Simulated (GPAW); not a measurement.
# Bi (Im-3m) in GPAW: a series of runs

One crystal, Bi, is run at these levels: r2SCAN, PBEsol+D3, PBE+D3(BJ), LDA, TPSS; tasks: equation of state, band structure.

All numbers are computed with GPAW 26.7.0; they aren't measurements. Logs are shortened: lines on timing, memory, paths and dates and some standing lists are left out, and cuts for length are marked. The log counts tension as positive stress, the text compression.

**1. Starting point**

Symmetry: Im-3m, No. 229, cubic system. The conventional cell has a = 3.963 Å, b = 3.963 Å, c = 3.963 Å, α = 90.00°, β = 90.00°, γ = 90.00°. Bi (site symmetry m-3m) is surrounded by 8 Bi at 3.43 Å.

This isn't the form of Bi at room conditions, which is rhombohedral.

**2. Equation of state, r2SCAN**

Contents of run.py:

```python
import spglib
from ase import Atoms
from ase.eos import EquationOfState
from ase.io import Trajectory, read
from ase.units import GPa
from gpaw import GPAW, PW

atoms = read('Bi.cif')
cell, positions, numbers = spglib.find_primitive(
    (atoms.cell[:], atoms.get_scaled_positions(), atoms.numbers), symprec=1e-4)
atoms = Atoms(numbers, cell=cell, scaled_positions=positions, pbc=True)

traj = Trajectory('eos.traj', 'w')
volumes, energies = [], []
for x in [0.94, 0.96, 0.98, 1.0, 1.02, 1.04, 1.06]:
    a = atoms.copy()
    a.set_cell(atoms.cell * x**(1 / 3), scale_atoms=True)
    calc = GPAW(mode=PW(600),
                xc='MGGA_X_R2SCAN+MGGA_C_R2SCAN',
                kpts={'size': (9, 9, 9), 'gamma': True},
                occupations={'name': 'fermi-dirac', 'width': 0.05},
                nbands=15,
                convergence={'density': 1e-05, 'energy': 1e-05},
                maxiter=150,
                txt=f'eos-{x:.2f}.txt')
    a.calc = calc
    energies.append(a.get_potential_energy(force_consistent=True))
    volumes.append(a.get_volume())
    p = -a.get_stress()[:3].mean() / GPa
    calc.write(f'eos-{x:.2f}.gpw')
    traj.write(a)
    print(f'{x:.2f} {volumes[-1]:10.4f} A^3 {energies[-1]:14.6f} eV {p:9.3f} GPa', flush=True)

v0, e0, B = EquationOfState(volumes, energies, eos='birchmurnaghan').fit()
print(f'V0 = {v0:.4f} A^3, E0 = {e0:.6f} eV, B0 = {B / GPa:.2f} GPa')
```

Contents of Bi.cif:

```cif
data_Bi
_cell_length_a 3.96286106
_cell_length_b 3.96286106
_cell_length_c 3.96286106
_cell_angle_alpha 90.00000000
_cell_angle_beta 90.00000000
_cell_angle_gamma 90.00000000
_space_group_name_H-M_alt 'Im-3m'
_space_group_name_Hall '-I 4 2 3'
_space_group_IT_number 229
loop_
_space_group_symop_operation_xyz
'x,y,z'
'-x,-y,-z'
'-y,x,z'
'y,-x,-z'
'-x,-y,z'
'x,y,-z'
'y,-x,z'
'-y,x,-z'
'x,-y,-z'
'-x,y,z'
'-y,-x,-z'
'y,x,z'
'-x,y,-z'
'x,-y,z'
'y,x,-z'
'-y,-x,z'
'z,x,y'
'-z,-x,-y'
'z,-y,x'
'-z,y,-x'
'z,-x,-y'
'-z,x,y'
'z,y,-x'
'-z,-y,x'
'-z,x,-y'
'z,-x,y'
'-z,-y,-x'
'z,y,x'
'-z,-x,y'
'z,x,-y'
'-z,y,x'
'z,-y,-x'
'y,z,x'
'-y,-z,-x'
'x,z,-y'
'-x,-z,y'
'-y,z,-x'
'y,-z,x'
'-x,z,y'
'x,-z,-y'
'-y,-z,x'
'y,z,-x'
'-x,-z,-y'
'x,z,y'
'y,-z,-x'
'-y,z,x'
'x,-z,y'
'-x,z,-y'
'x+1/2,y+1/2,z+1/2'
'-x+1/2,-y+1/2,-z+1/2'
'-y+1/2,x+1/2,z+1/2'
'y+1/2,-x+1/2,-z+1/2'
'-x+1/2,-y+1/2,z+1/2'
'x+1/2,y+1/2,-z+1/2'
'y+1/2,-x+1/2,z+1/2'
'-y+1/2,x+1/2,-z+1/2'
'x+1/2,-y+1/2,-z+1/2'
'-x+1/2,y+1/2,z+1/2'
'-y+1/2,-x+1/2,-z+1/2'
'y+1/2,x+1/2,z+1/2'
'-x+1/2,y+1/2,-z+1/2'
'x+1/2,-y+1/2,z+1/2'
'y+1/2,x+1/2,-z+1/2'
'-y+1/2,-x+1/2,z+1/2'
'z+1/2,x+1/2,y+1/2'
'-z+1/2,-x+1/2,-y+1/2'
'z+1/2,-y+1/2,x+1/2'
'-z+1/2,y+1/2,-x+1/2'
'z+1/2,-x+1/2,-y+1/2'
'-z+1/2,x+1/2,y+1/2'
'z+1/2,y+1/2,-x+1/2'
'-z+1/2,-y+1/2,x+1/2'
'-z+1/2,x+1/2,-y+1/2'
'z+1/2,-x+1/2,y+1/2'
'-z+1/2,-y+1/2,-x+1/2'
'z+1/2,y+1/2,x+1/2'
'-z+1/2,-x+1/2,y+1/2'
'z+1/2,x+1/2,-y+1/2'
'-z+1/2,y+1/2,x+1/2'
'z+1/2,-y+1/2,-x+1/2'
'y+1/2,z+1/2,x+1/2'
'-y+1/2,-z+1/2,-x+1/2'
'x+1/2,z+1/2,-y+1/2'
'-x+1/2,-z+1/2,y+1/2'
'-y+1/2,z+1/2,-x+1/2'
'y+1/2,-z+1/2,x+1/2'
'-x+1/2,z+1/2,y+1/2'
'x+1/2,-z+1/2,-y+1/2'
'-y+1/2,-z+1/2,x+1/2'
'y+1/2,z+1/2,-x+1/2'
'-x+1/2,-z+1/2,-y+1/2'
'x+1/2,z+1/2,y+1/2'
'y+1/2,-z+1/2,-x+1/2'
'-y+1/2,z+1/2,x+1/2'
'x+1/2,-z+1/2,y+1/2'
'-x+1/2,z+1/2,-y+1/2'
loop_
_atom_site_label
_atom_site_type_symbol
_atom_site_symmetry_multiplicity
_atom_site_Wyckoff_symbol
_atom_site_fract_x
_atom_site_fract_y
_atom_site_fract_z
_atom_site_occupancy
Bi1 Bi 2 a 0.0000000000 0.0000000000 0.0000000000 1
```

Potentials or basis: GPAW PAW data sets (gpaw-data 1.2.1), pw.

Command:

```sh
> OMP_NUM_THREADS=1 python run.py
```

The log of the run:

```text
__  _  _
 | _ |_)|_||  |
 |__||  | ||/\| - 26.7.0

Input parameters:
  mode=PW(ecut=600.0),
  convergence={'density': 1e-05, 'energy': 1e-05},
  kpts=MonkhorstPack(size=(9, 9, 9), gamma=True),
  maxiter=150,
  nbands=15,
  occupations=Occupations(name='fermi-dirac', width=0.05),
  xc=XC(name='MGGA_X_R2SCAN+MGGA_C_R2SCAN')

Diagonalizing LCAO Hamiltonian
Converting LCAO to pw mode

       Bi

Atoms  # Å, Bohr magnetons
|   | symbol |        x |        y |        z |    initial magnetic moments |
|---|--------|----------|----------|----------|-----------------------------|
| 0 |     Bi | 0.000000 | 0.000000 | 0.000000 | ( 0.0000,  0.0000,  0.0000) |

Unit cell  # Å
| periodic |         x |         y |         z |  lengths |     angles |
|----------|-----------|-----------|-----------|----------|------------|
|      yes | -1.940982 |  1.940982 |  1.940982 | 3.361879 | 109.471221 |
|      yes |  1.940982 | -1.940982 |  1.940982 | 3.361879 | 109.471221 |
|      yes |  1.940982 |  1.940982 | -1.940982 | 3.361879 | 109.471221 |

Number of symmetries: 48
Symmetry operations  # r_c * U_cc + t_c -> r_c
|    | kind |            matrix            |
|----|------|------------------------------|
|  0 |  σ   |  1, 1, 1,  0, 0,-1,  0,-1, 0 |
|  1 |  C4  |  1, 1, 1,  0, 0,-1, -1, 0, 0 |
|  2 |  C2  |  1, 1, 1,  0,-1, 0,  0, 0,-1 |
|  3 |  S6  |  1, 1, 1,  0,-1, 0, -1, 0, 0 |
|  4 |  S6  |  1, 1, 1, -1, 0, 0,  0, 0,-1 |
|  5 |  C4  |  1, 1, 1, -1, 0, 0,  0,-1, 0 |
|  6 |  E   |  1, 0, 0,  0, 1, 0,  0, 0, 1 |
|  7 |  σ   |  1, 0, 0,  0, 1, 0, -1,-1,-1 |
|  8 |  σ   |  1, 0, 0,  0, 0, 1,  0, 1, 0 |
|  9 |  C3  |  1, 0, 0,  0, 0, 1, -1,-1,-1 |
| 10 |  C3  |  1, 0, 0, -1,-1,-1,  0, 1, 0 |
| 11 |  σ   |  1, 0, 0, -1,-1,-1,  0, 0, 1 |
| 12 |  σ   |  0, 1, 0,  1, 0, 0,  0, 0, 1 |
| 13 |  C2  |  0, 1, 0,  1, 0, 0, -1,-1,-1 |
| 14 |  C3  |  0, 1, 0,  0, 0, 1,  1, 0, 0 |
| 15 |  S4  |  0, 1, 0,  0, 0, 1, -1,-1,-1 |
| 16 |  S4  |  0, 1, 0, -1,-1,-1,  1, 0, 0 |
| 17 |  C3  |  0, 1, 0, -1,-1,-1,  0, 0, 1 |
| 18 |  C3  |  0, 0, 1,  1, 0, 0,  0, 1, 0 |
| 19 |  S4  |  0, 0, 1,  1, 0, 0, -1,-1,-1 |
| 20 |  σ   |  0, 0, 1,  0, 1, 0,  1, 0, 0 |
| 21 |  C3  |  0, 0, 1,  0, 1, 0, -1,-1,-1 |
| 22 |  C2  |  0, 0, 1, -1,-1,-1,  1, 0, 0 |
| 23 |  S4  |  0, 0, 1, -1,-1,-1,  0, 1, 0 |
| 24 |  C4  |  0, 0,-1,  1, 1, 1,  0,-1, 0 |
| 25 |  σ   |  0, 0,-1,  1, 1, 1, -1, 0, 0 |
| 26 |  S6  |  0, 0,-1,  0,-1, 0,  1, 1, 1 |
| 27 |  C2  |  0, 0,-1,  0,-1, 0, -1, 0, 0 |
| 28 |  C4  |  0, 0,-1, -1, 0, 0,  1, 1, 1 |
| 29 |  S6  |  0, 0,-1, -1, 0, 0,  0,-1, 0 |
| 30 |  S6  |  0,-1, 0,  1, 1, 1,  0, 0,-1 |
| 31 |  C4  |  0,-1, 0,  1, 1, 1, -1, 0, 0 |
| 32 |  C4  |  0,-1, 0,  0, 0,-1,  1, 1, 1 |
| 33 |  S6  |  0,-1, 0,  0, 0,-1, -1, 0, 0 |
| 34 |  σ   |  0,-1, 0, -1, 0, 0,  1, 1, 1 |
| 35 |  C2  |  0,-1, 0, -1, 0, 0,  0, 0,-1 |
| 36 |  C2  | -1, 0, 0,  1, 1, 1,  0, 0,-1 |
| 37 |  S6  | -1, 0, 0,  1, 1, 1,  0,-1, 0 |
| 38 |  S6  | -1, 0, 0,  0, 0,-1,  1, 1, 1 |
| 39 |  C2  | -1, 0, 0,  0, 0,-1,  0,-1, 0 |
| 40 |  C2  | -1, 0, 0,  0,-1, 0,  1, 1, 1 |
| 41 |  i   | -1, 0, 0,  0,-1, 0,  0, 0,-1 |
| 42 |  S4  | -1,-1,-1,  1, 0, 0,  0, 1, 0 |
| 43 |  C3  | -1,-1,-1,  1, 0, 0,  0, 0, 1 |
| 44 |  C3  | -1,-1,-1,  0, 1, 0,  1, 0, 0 |
| 45 |  σ   | -1,-1,-1,  0, 1, 0,  0, 0, 1 |
| 46 |  S4  | -1,-1,-1,  0, 0, 1,  1, 0, 0 |
| 47 |  C2  | -1,-1,-1,  0, 0, 1,  0, 1, 0 |

BZ-sampling:
  Number of BZ points: 729
  Number of IBZ points: 35

  Monkhorst-Pack size: [9, 9, 9]
  Monkhorst-Pack shift: [0, 0, 0]

K-points  # in reciprocal-cell coordinates
|     |                                coordinates |     weight |
|-----|--------------------------------------------|------------|
|   0 | (  0.00000000,   0.00000000,   0.00000000) | 0.00137174 |
|   1 | (  0.11111111,   0.00000000,   0.00000000) | 0.01646091 |
|   2 | (  0.11111111,   0.11111111,  -0.11111111) | 0.00823045 |
|   3 | (  0.22222222,   0.00000000,  -0.11111111) | 0.03292181 |
|   4 | (  0.22222222,   0.00000000,   0.00000000) | 0.01646091 |
|   5 | (  0.22222222,   0.11111111,  -0.11111111) | 0.03292181 |
|   6 | (  0.22222222,   0.22222222,  -0.22222222) | 0.00823045 |
|   7 | (  0.33333333,  -0.11111111,  -0.11111111) | 0.01097394 |
|   8 | (  0.33333333,   0.00000000,  -0.11111111) | 0.06584362 |
|   9 | (  0.33333333,   0.00000000,   0.00000000) | 0.01646091 |
| ... |                                            |            |
|  34 | (  0.44444444,   0.44444444,   0.44444444) | 0.01097394 |

Plane wave coefficients: 984
Cutoff: 600.0 eV

Spin-components: 1 (collinear spins)
Bands:           15
Projectors:      6
Spin-degeneracy: 2
Datatype:        complex128

Parallelization:
  kpt:    1
  domain: 1
  band:   1

Density:
  Valence electrons: 15.0
  Components: 1
  Grid points: [20 20 20]
  Charge: 0.0  # |e|

Potential:
  Grid points: [20 20 20]

species:
  Bi:
    name:    Bismuth
    Z:       83.0
    valence: 15
    core:    68
    charge:  0.0  # [|e|]
    compensation charges:
      type: gauss
      rc: 0.38  # [Å]
      lmax: 2
    cutoffs:
      filter: 2.23  # [Å]
      core: 2.33  # [Å]
    projectors
    | kind |    occ | energy [eV] | rcut [Å] |
    |------|--------|-------------|----------|
    |   6s |  2.000 |     -14.385 |    1.286 |
    |   6p |  3.000 |      -4.580 |    1.275 |
    |   5d | 10.000 |     -27.119 |    1.349 |
    |    s |        |      12.827 |    1.286 |
    |    p |        |      22.631 |    1.275 |
    |    d |        |       0.093 |    1.349 |

    Using partial waves for Bi as LCAO basis

Reference energy: -584848.382953  # eV

eigensolver:
  PPCG
  Converge bands: occupied
  niter=2

density mixing:
  MSR1-Mixer
  Pratt-step length: 0.05
  Maximum mixing coefficient: 0.75
  Old densities: 10
  SVD Regularization: 0.005
  Good broyden scale: 1.0
  Trust region scale: 1.0
  Backstep threshold: 4.0
  History deletion threshold: 6.0
  Fourier metric: weight=20.0, sigma=0.015

occupation numbers:
  Fermi-Dirac:
    width: 0.0500  # eV

poisson solver:
  ecut: 4800.0  # eV

xc functional:
  name: MGGA_X_R2SCAN+MGGA_C_R2SCAN with 2 nearest neighbor stencil

convergence criteria:
- Maximum integral of absolute [dens]ity change: 1e-05 electrons / valence electron
- Maximum [total energy] change in last 3 cyles: 1e-05 eV / valence electron
- Maximum integral of absolute [eigenst]ate change: 4e-08 eV^2 / valence electron
maximum number of iterations: 150

SCF iterations
|iter     | |      energy | eigst |  dens |
|---------|-|-------------|-------|-------|
|iter:   1| |  -24.040980 | -0.33 |       |
|iter:   2| |  -21.494076 | -2.12 | -1.81 |
|iter:   3| |  -21.501640 | -3.07 | -1.91 |
|iter:   4| |  -21.513709 | -2.68 | -2.00 |
|iter:   5| |  -21.514968 | -3.21 | -2.23 |
|iter:   6| |  -21.514766 | -3.85 | -2.43 |
|iter:   7| |  -21.514814 | -5.37 | -2.58 |
|iter:   8| |  -21.514838c| -6.17 | -2.70 |
|iter:   9| |  -21.514814c| -5.14 | -2.80 |
|iter:  10| |  -21.514850c| -5.41 | -3.36 |
|iter:  11| |  -21.514851c| -7.59c| -4.25 |
|iter:  12| |  -21.514852c| -7.57c| -4.75 |
|iter:  13| |  -21.514852c| -8.58c| -5.54c|

Converged in 13 steps
Energy contributions relative to reference atoms: (reference = -584848.382953)

Energy contributions:
  Kinetic:          21.448686
  Coulomb:         -19.451601
  Zero:             -1.349074
  External:          0.000000
  Xc:              -22.160120
  Entropy:          -0.005488
  Spinorbit:         0.000000
  ----------------------------
  Free energy:     -21.517596
  Extrapolated:    -21.514852

dipole moment: (-7.553268, -7.553268, -7.553268)  # |e|*Ang

Fermi level: 8.543
Eigenvalues  # (at kpt = [0.000, 0.000, 0.000])
| band index |      eig [eV] | occ [0-2] |
|------------|---------------|-----------|
|          0 |       -15.703 |     2.000 |
|          1 |       -15.703 |     2.000 |
|          2 |       -15.703 |     2.000 |
|          3 |       -15.530 |     2.000 |
|          4 |       -15.530 |     2.000 |
|          5 |        -6.151 |     2.000 |
|          6 |        14.183 |     0.000 |
|          7 |        14.183 |     0.000 |
|          8 |        14.183 |     0.000 |
|          9 |        19.456 |     0.000 |
|         10 |        19.799 |     0.000 |
|         11 |        19.799 |     0.000 |
|         12 |        19.799 |     0.000 |
|         13 |        20.920 |     0.000 |
|         14 |        20.920 |     0.000 |

No gap
No difference between direct/indirect transitions

Stress tensor  # eV/Ang^3
|         x |         y |         z |
|-----------|-----------|-----------|
| -0.025398 |  0.000000 |  0.000000 |
|  0.000000 | -0.025398 | -0.000000 |
|  0.000000 | -0.000000 | -0.025398 |

# Writing to eos-0.94.gpw (mode='')
```

Wall time 2.8 min (1 thread of Arm Neoverse V2, shared host); peak memory 0.75 GiB.

Results:

| Quantity | Value |
| --- | --- |
| Equilibrium volume | 31.19 Å³/atom (rough: see the caveat) |
| Bulk modulus | 56 GPa (rough) |

Energy against volume, from the lowest point:
| volume (Å³/atom) | energy (meV/atom) |
| --- | --- |
| 29.250 | 23.64 |
| 29.872 | 10.58 |
| 30.495 | 2.85 |
| 31.117 | 0.00 |
| 31.739 | 1.62 |
| 32.362 | 7.26 |
| 32.984 | 16.52 |

Caveat: the PAW data sets were made with another functional, which shifts forces and pressure a little; spin-orbit coupling is left out, which moves the levels of the heavy elements.

**3. Equation of state, PBEsol+D3**

run.py: that of step 2 with these lines changed.

```diff
@@ -1,3 +1,2 @@
-import spglib
-from ase import Atoms
+from ase.calculators.mixing import SumCalculator
 from ase.eos import EquationOfState
@@ -5,8 +4,8 @@
 from ase.units import GPa
-from gpaw import GPAW, PW
+from dftd3.ase import DFTD3
+from gpaw import GPAW, PW, setup_paths
+
+setup_paths.insert(0, '.')
 
 atoms = read('Bi.cif')
-cell, positions, numbers = spglib.find_primitive(
-    (atoms.cell[:], atoms.get_scaled_positions(), atoms.numbers), symprec=1e-4)
-atoms = Atoms(numbers, cell=cell, scaled_positions=positions, pbc=True)
 
@@ -18,3 +17,3 @@
     calc = GPAW(mode=PW(600),
-                xc='MGGA_X_R2SCAN+MGGA_C_R2SCAN',
+                xc='PBEsol',
                 kpts={'size': (9, 9, 9), 'gamma': True},
@@ -25,4 +24,4 @@
                 txt=f'eos-{x:.2f}.txt')
-    a.calc = calc
-    energies.append(a.get_potential_energy(force_consistent=True))
+    a.calc = SumCalculator([calc, DFTD3(method='pbesol', damping='d3zero')])
+    energies.append(a.get_potential_energy())
     volumes.append(a.get_volume())
```

Contents of Bi.cif:

```cif
data_Bi
_cell_length_a 3.43193835
_cell_length_b 3.43193835
_cell_length_c 3.43193835
_cell_angle_alpha 109.47122063
_cell_angle_beta 109.47122063
_cell_angle_gamma 109.47122063
_space_group_name_H-M_alt 'P1'
_space_group_name_Hall 'P 1'
_space_group_IT_number 1
loop_
_space_group_symop_operation_xyz
'x,y,z'
loop_
_atom_site_label
_atom_site_type_symbol
_atom_site_symmetry_multiplicity
_atom_site_Wyckoff_symbol
_atom_site_fract_x
_atom_site_fract_y
_atom_site_fract_z
_atom_site_occupancy
Bi1 Bi 1 a 0.0000000000 0.0000000000 0.0000000000 1
```

Potentials or basis: PAW data sets generated in the run's folder for this functional, pw.

Command:

```sh
> gpaw-setup -f PBEsol Bi
> OMP_NUM_THREADS=1 python run.py
```

It took 44 s on 1 thread of Arm Neoverse V2, shared host; peak memory 0.18 GiB.

It converged, with:

- Equilibrium volume: 29.33 Å³/atom (rough: see the caveat)
- Bulk modulus: 60 GPa (rough)

Energy against volume, from the lowest point:
```csv
volume (Å³/atom),energy (meV/atom)
29.250,0.00
29.872,1.79
30.495,7.98
31.117,18.24
31.739,32.09
32.362,49.19
32.984,69.09
```

Caveat: the minimum lies near or beyond the end of the volumes run; spin-orbit coupling is left out, which moves the levels of the heavy elements.

(Part 1 of 2 ends here.)
